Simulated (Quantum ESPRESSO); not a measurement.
# HoTaO4 (P4/mmm) in Quantum ESPRESSO: single point with PBE

Aim: the single point of HoTaO4 with PBE.

All numbers are computed with Quantum ESPRESSO 7.5; they aren't measurements. Logs are shortened: lines on timing, memory, paths and dates and some standing lists are left out, and cuts for length are marked.

## 1. The structure

The structure is tetragonal, space group P4/mmm (No. 123). Conventional cell: a = 3.591 Å, b = 3.591 Å, c = 5.258 Å, α = 90.00°, β = 90.00°, γ = 90.00°. Ta (site symmetry 4/mmm) has 8 O at 2.16 Å as nearest neighbours. Ho (site symmetry 4/mmm) has 8 O at 2.30 Å as nearest neighbours. Around O (site symmetry 2mm) lie 2 Ta at 2.16 Å and 2 Ho at 2.30 Å and 1 O at 2.38 Å.

The cell comes from a database or a generator and needn't be the stable form of this composition.

## 2. Single point, PBE, collinear spin, ferromagnetic start

pw.in reads:

```
&CONTROL
  calculation = 'scf'
  prefix = 'pwscf'
  outdir = './tmp'
  pseudo_dir = './pseudo'
  tprnfor = .true.
  tstress = .true.
  disk_io = 'nowf'
/
&SYSTEM
  ibrav = 0
  nat = 6
  ntyp = 3
  ecutwfc = 55
  ecutrho = 440
  nbnd = 42
  occupations = 'smearing'
  smearing = 'fd'
  degauss = 0.00367493
  nspin = 2
  starting_magnetization(1) = 0
  starting_magnetization(2) = 0.2619
  starting_magnetization(3) = 0
/
&ELECTRONS
  conv_thr = 1.2d-09
  electron_maxstep = 120
  mixing_beta = 0.3
/
ATOMIC_SPECIES
Ta   180.9479 Ta_pbe_v1.uspp.F.UPF
Ho   164.9303 Ho.paw.z_21.atompaw.wentzcovitch.v1.2.upf
O     15.9990 O.pbe-n-kjpaw_psl.0.1.UPF
CELL_PARAMETERS angstrom
   3.5911180000    0.0000000000    0.0000000000
   0.0000000000    3.5911180000    0.0000000000
   0.0000000000    0.0000000000    5.2584640000
ATOMIC_POSITIONS crystal
Ta     0.5000000000    0.5000000000    0.0000000000
Ho     0.0000000000    0.0000000000    0.5000000000
O      0.5000000000    0.0000000000    0.2266440000
O      0.0000000000    0.5000000000    0.7733560000
O      0.0000000000    0.5000000000    0.2266440000
O      0.5000000000    0.0000000000    0.7733560000
K_POINTS automatic
7 7 5 0 0 0
```

Potentials or basis: SSSP 1.3 efficiency PBE.

Command:

```sh
$ OMP_NUM_THREADS=1 pw.x -in pw.in > pw.out
```

pw.out:

```text
This program is part of the open-source Quantum ESPRESSO suite
     for quantum simulation of materials; please cite
         "P. Giannozzi et al., J. Phys.:Condens. Matter 21 395502 (2009);
         "P. Giannozzi et al., J. Phys.:Condens. Matter 29 465901 (2017);
         "P. Giannozzi et al., J. Chem. Phys. 152 154105 (2020);
     in publications or presentations arising from this work. More details at

     file Ho.paw.z_21.atompaw.wentzcovitch.v1.2.upf: wavefunction(s)  6S 0P 5D 0D 4F 0F renormalized
     file O.pbe-n-kjpaw_psl.0.1.UPF: wavefunction(s)  2P renormalized
     Message from routine setup:
     using ibrav=0 with symmetry is DISCOURAGED, use correct ibrav instead

     G-vector sticks info
     --------------------
     sticks:   dense  smooth     PW     G-vecs:    dense   smooth      PW
     Sum        1609     797    241                71379    25179    4033

     Using Slab Decomposition

     bravais-lattice index     =            0
     lattice parameter (alat)  =       6.7862  a.u.
     unit-cell volume          =     457.6304 (a.u.)^3
     number of atoms/cell      =            6
     number of atomic types    =            3
     number of electrons       =        58.00
     number of Kohn-Sham states=           42
     kinetic-energy cutoff     =      55.0000  Ry
     charge density cutoff     =     440.0000  Ry
     scf convergence threshold =      1.2E-09
     mixing beta               =       0.3000
     number of iterations used =            8  plain     mixing
     Exchange-correlation= SLA  PW   PBX  PBC
                           (   1   4   3   4   0   0   0)

     celldm(1)=   6.786230  celldm(2)=   0.000000  celldm(3)=   0.000000
     celldm(4)=   0.000000  celldm(5)=   0.000000  celldm(6)=   0.000000

     crystal axes: (cart. coord. in units of alat)
               a(1) = (   1.000000   0.000000   0.000000 )
               a(2) = (   0.000000   1.000000   0.000000 )
               a(3) = (   0.000000   0.000000   1.464297 )

     reciprocal axes: (cart. coord. in units 2 pi/alat)
               b(1) = (  1.000000  0.000000  0.000000 )
               b(2) = (  0.000000  1.000000  0.000000 )
               b(3) = (  0.000000  0.000000  0.682921 )

     PseudoPot. # 1 for Ta read from file:
     Ta_pbe_v1.uspp.F.UPF
     Pseudo is Ultrasoft + core correction, Zval = 13.0
     Generated by new atomic code, or converted to UPF format
     Using radial grid of  921 points,  7 beta functions with:
                l(1) =   0
                l(2) =   0
                l(3) =   1
                l(4) =   1
                l(5) =   2
                l(6) =   2
                l(7) =   3
     Q(r) pseudized with  6 coefficients,  rinner =    1.300   1.300   1.300
                                                       1.300   1.300   1.300
                                                       1.300

     PseudoPot. # 2 for Ho read from file:
     Ho.paw.z_21.atompaw.wentzcovitch.v1.2.upf
     Pseudo is Projector augmented-wave + core cor, Zval = 21.0
     Generated using ATOMPAW code
     Shape of augmentation charge: BESSEL
     Using radial grid of 1114 points,  8 beta functions with:
                l(1) =   0
                l(2) =   0
                l(3) =   1
                l(4) =   1
                l(5) =   2
                l(6) =   2
                l(7) =   3
                l(8) =   3
     Q(r) pseudized with 0 coefficients

     PseudoPot. # 3 for O  read from file:
     O.pbe-n-kjpaw_psl.0.1.UPF
     Pseudo is Projector augmented-wave + core cor, Zval =  6.0
     Generated using "atomic" code by A. Dal Corso  v.5.0.99 svn rev. 10869
     Shape of augmentation charge: BESSEL
     Using radial grid of 1095 points,  4 beta functions with:
                l(1) =   0
                l(2) =   0
                l(3) =   1
                l(4) =   1
     Q(r) pseudized with 0 coefficients

     atomic species   valence    mass     pseudopotential
     Ta               13.00   180.94790     Ta( 1.00)
     Ho               21.00   164.93030     Ho( 1.00)
     O                 6.00    15.99900     O ( 1.00)

     Starting magnetic structure
     atomic species   magnetization
     Ta              0.000
     Ho              0.262
     O               0.000

     16 Sym. Ops., with inversion, found

   Cartesian axes

     site n.     atom                  positions (alat units)
         1        Ta     tau(   1) = (   0.5000000   0.5000000   0.0000000  )
         2        Ho     tau(   2) = (   0.0000000   0.0000000   0.7321486  )
         3        O      tau(   3) = (   0.5000000   0.0000000   0.3318742  )
         4        O      tau(   4) = (   0.0000000   0.5000000   1.1324230  )
         5        O      tau(   5) = (   0.0000000   0.5000000   0.3318742  )
         6        O      tau(   6) = (   0.5000000   0.0000000   1.1324230  )

     number of k points=    30  Fermi-Dirac smearing, width (Ry)=  0.0037
                       cart. coord. in units 2pi/alat
        k(    1) = (   0.0000000   0.0000000   0.0000000), wk =   0.0040816
        k(    2) = (   0.0000000   0.0000000   0.1365843), wk =   0.0081633
        k(    3) = (   0.0000000   0.0000000   0.2731686), wk =   0.0081633
        k(    4) = (   0.0000000   0.1428571   0.0000000), wk =   0.0163265
        k(    5) = (   0.0000000   0.1428571   0.1365843), wk =   0.0326531
        k(    6) = (   0.0000000   0.1428571   0.2731686), wk =   0.0326531
[... 22 lines left out ...]
        k(   29) = (   0.4285714   0.4285714   0.1365843), wk =   0.0326531
        k(   30) = (   0.4285714   0.4285714   0.2731686), wk =   0.0326531

     Dense  grid:    71379 G-vectors     FFT dimensions: (  45,  45,  72)

     Smooth grid:    25179 G-vectors     FFT dimensions: (  36,  36,  48)

     Generating pointlists ...
     new r_m :   0.2475 (alat units)  1.6799 (a.u.) for type    1
     new r_m :   0.2642 (alat units)  1.7929 (a.u.) for type    2
     new r_m :   0.2475 (alat units)  1.6799 (a.u.) for type    3

     Initial potential from superposition of free atoms

     starting charge      57.9946, renormalised to      58.0000

     negative rho (up, down):  4.685E-02 4.693E-02
     Starting wfcs are   61 randomized atomic wfcs

     Self-consistent Calculation

     iteration #  1     ecut=    55.00 Ry     beta= 0.30
     Davidson diagonalization with overlap
     ethr =  1.00E-02,  avg # of iterations =  2.2

     negative rho (up, down):  4.753E-02 4.760E-02

     total energy              =   -1138.33323678 Ry
     estimated scf accuracy    <       2.43551568 Ry

     total magnetization       =     4.00 Bohr mag/cell
     absolute magnetization    =     4.08 Bohr mag/cell

     iteration #  2     ecut=    55.00 Ry     beta= 0.30
     Davidson diagonalization with overlap
     ethr =  4.20E-03,  avg # of iterations =  2.0

     negative rho (up, down):  4.821E-02 4.825E-02
[... 145 lines left out ...]
     total energy              =   -1138.86283941 Ry
     estimated scf accuracy    <          5.0E-09 Ry

     total magnetization       =     4.00 Bohr mag/cell
     absolute magnetization    =     4.01 Bohr mag/cell

     iteration # 15     ecut=    55.00 Ry     beta= 0.30
     Davidson diagonalization with overlap
     ethr =  8.57E-12,  avg # of iterations =  2.0

     negative rho (up, down):  4.992E-02 4.992E-02

     Magnetic moment per site  (integrated on atomic sphere of radius R)
     atom   1 (R=0.248)  charge=  8.3978  magn=  0.0003
     atom   2 (R=0.264)  charge= 17.1541  magn=  3.8526
     atom   3 (R=0.248)  charge=  5.9198  magn=  0.0243
     atom   4 (R=0.248)  charge=  5.9198  magn=  0.0243
     atom   5 (R=0.248)  charge=  5.9198  magn=  0.0243
     atom   6 (R=0.248)  charge=  5.9198  magn=  0.0243

     End of self-consistent calculation

 ------ SPIN UP ------------

          k = 0.0000 0.0000 0.0000 (  3147 PWs)   bands (ev):

   -55.7243 -33.3080 -22.1398 -21.9529 -21.9529  -8.7135  -8.0429  -8.0429
    -5.4407  -3.8114  -2.8983  -2.5448   7.0002   7.6624   7.6624   8.0240
     9.6806   9.6806  10.8995  10.9898  10.9898  11.1045  11.8886  11.8886
    12.1763  12.2961  12.2961  12.7541  12.8639  12.8639  13.4155  15.3434
    15.4543  17.5917  19.0537  19.6577  20.3132  20.3132  20.5957  23.1097
    24.2572  24.2572

          k = 0.0000 0.0000 0.1366 (  3103 PWs)   bands (ev):

   -55.7243 -33.3080 -22.1395 -21.9528 -21.9528  -8.7711  -8.0433  -8.0433
    -5.1871  -3.7522  -3.1514  -2.6330   7.3420   7.7495   7.7495   8.3089
     9.4473   9.4473  10.8238  10.9715  10.9715  11.0945  12.0251  12.0251
    12.0754  12.1744  12.3237  12.3237  12.8428  12.9263  12.9263  15.3630
    15.6028  18.0398  19.5630  20.0252  20.3475  20.3475  20.5249  22.9894
    23.8715  23.8715
[... 237 lines left out ...]
   -55.7195 -33.2753 -22.0928 -22.0779 -22.0777  -8.7406  -8.7345  -8.1793
    -3.7870  -3.7715  -3.1695  -3.0878   6.8598   7.4904   8.8517   9.6854
     9.7096  10.0911  10.6988  10.9847  11.0835  11.2018  11.2322  11.4011
    11.5423  12.2379  12.2420  12.3134  12.5721  12.7705  13.6682  15.5120
    16.6682  17.8122  18.3398  18.4642  19.6942  21.1466  22.8014  22.9576
    23.2458  25.2608

          k = 0.4286 0.4286 0.2732 (  3172 PWs)   bands (ev):

   -55.7195 -33.2753 -22.0931 -22.0778 -22.0775  -8.7450  -8.7415  -8.1836
    -3.8442  -3.8099  -3.0942  -3.0264   7.1773   8.0297   8.4396   9.2267
     9.7112   9.9292  10.7772  10.9204  10.9750  11.0710  11.1606  11.3754
    11.4870  12.2606  12.2851  12.3096  12.5528  12.9558  13.4901  15.6579
    16.9471  17.5806  18.2849  18.6825  19.7359  21.3231  22.4110  22.7547
    23.3432  25.7739

 ------ SPIN DOWN ----------

          k = 0.0000 0.0000 0.0000 (  3147 PWs)   bands (ev):

   -55.7241 -31.5950 -22.1404 -21.9521 -21.9521  -7.7590  -6.8606  -6.8606
    -5.3880  -3.7707  -2.5714  -2.4975   7.0598   7.6942   7.6942   8.0700
     9.8013   9.8013  11.9626  11.9626  12.3438  12.4936  12.4936  12.7978
    14.0640  14.2076  14.2076  15.3497  15.3546  15.3546  15.3896  15.4640
    16.1610  17.8409  19.1529  19.8451  20.3559  20.3559  21.1406  23.3688
    24.6895  24.6895

          k = 0.0000 0.0000 0.1366 (  3103 PWs)   bands (ev):

   -55.7241 -31.5951 -22.1400 -21.9521 -21.9521  -7.8571  -6.8611  -6.8611
    -5.0858  -3.7111  -2.8361  -2.5865   7.4091   7.7857   7.7857   8.3743
     9.5413   9.5413  11.6728  12.1482  12.1482  12.2900  12.5302  12.5302
    14.0561  14.2062  14.2062  15.2323  15.3605  15.3605  15.3746  15.6810
    16.0602  18.3096  19.6538  20.1943  20.3892  20.3892  21.0647  23.2659
    24.2881  24.2885
[... 237 lines left out ...]
   -55.7193 -31.5563 -22.0936 -22.0769 -22.0767  -7.7690  -7.7595  -7.0172
    -3.7295  -3.7217  -2.9240  -2.8449   6.8877   7.5740   8.9005   9.7781
     9.8170  10.2590  10.7783  11.3788  11.5518  12.5800  12.7605  13.0604
    14.0766  14.0886  14.1721  15.1445  15.1926  15.2381  15.5522  16.1785
    16.7291  17.9193  18.3620  18.6655  19.7107  21.6785  23.1790  23.3675
    23.7156  25.4058

          k = 0.4286 0.4286 0.2732 (  3172 PWs)   bands (ev):

   -55.7193 -31.5563 -22.0939 -22.0768 -22.0765  -7.7740  -7.7683  -7.0231
    -3.7801  -3.7684  -2.8442  -2.7781   7.2046   8.1354   8.4819   9.3389
     9.7642  10.0087  10.8528  11.2392  11.4021  12.5801  12.7789  13.0438
    14.0986  14.1016  14.1454  15.1244  15.2252  15.2461  15.6647  16.1487
    17.0212  17.6963  18.3061  18.8747  19.7533  21.8884  22.7631  23.1427
    23.8275  25.9204

     the Fermi energy is    14.6389 ev

!    total energy              =   -1138.86283940 Ry
     estimated scf accuracy    <          7.9E-10 Ry
     smearing contrib. (-TS)   =      -0.00001324 Ry
     internal energy E=F+TS    =   -1138.86282616 Ry

     The total energy is F=E-TS. E is the sum of the following terms:
     one-electron contribution =    -222.68607205 Ry
     hartree contribution      =     144.93268488 Ry
     xc contribution           =    -102.79592628 Ry
     ewald contribution        =    -435.07790931 Ry
     one-center paw contrib.   =    -523.23560339 Ry

     total magnetization       =     4.00 Bohr mag/cell
     absolute magnetization    =     4.01 Bohr mag/cell

     convergence has been achieved in  15 iterations

     negative rho (up, down):  4.992E-02 4.992E-02

     Forces acting on atoms (cartesian axes, Ry/au):

     atom    1 type  1   force =     0.00000000    0.00000000    0.00000000
     atom    2 type  2   force =     0.00000000    0.00000000    0.00000000
     atom    3 type  3   force =     0.00000000    0.00000000   -0.00909344
     atom    4 type  3   force =     0.00000000    0.00000000    0.00909344
     atom    5 type  3   force =     0.00000000    0.00000000   -0.00909344
     atom    6 type  3   force =     0.00000000    0.00000000    0.00909344

     Total force =     0.018187     Total SCF correction =     0.000028

     Computing stress (Cartesian axis) and pressure

     negative rho (up, down):  4.992E-02 4.992E-02
          total   stress  (Ry/bohr**3)                   (kbar)     P=       10.51
   0.00003035   0.00000000   0.00000000            4.47        0.00        0.00
   0.00000000   0.00003035   0.00000000            0.00        4.47        0.00
   0.00000000   0.00000000   0.00015367            0.00        0.00       22.61

=------------------------------------------------------------------------------=
   JOB DONE.
=------------------------------------------------------------------------------=
```

Wall time 4.1 min (1 thread of Arm Neoverse V2, shared host); peak memory 0.84 GiB.

Results:

```
Free energy                                           : -15495.0183 eV
Pressure                                              : 1.1 GPa
Largest force                                         : 0.234 eV/Å
Band gap on the k mesh                                : 0.69 eV, indirect (least direct gap 0.73 eV)
Net moment                                            : 4.00 μB per cell
Absolute moment                                       : 4.01 μB per cell
Site moments                                          : Ta +0.00; Ho +3.85; O +0.02 μB
Valence electrons inside the program's atomic spheres : Ta 8.40; Ho 17.15; O 5.92
```

Forces in eV/Å, atoms in the order of the input:
```
Ta   0.000  0.000  0.000
Ho   0.000  0.000  0.000
O    0.000  0.000 -0.234
O    0.000  0.000  0.234
O    0.000  0.000 -0.234
O    0.000  0.000  0.234
```

Caveat: the magnetic or orbital state may not be the lowest; spin-orbit coupling is left out, which moves the levels of the heavy elements; an odd mesh through Γ misses points on the zone boundary, where band edges often lie; without U or exact exchange the f levels are misplaced, which can close gaps and shift moments and volumes. PBE gaps usually lie below the measured ones, often by a third to a half.
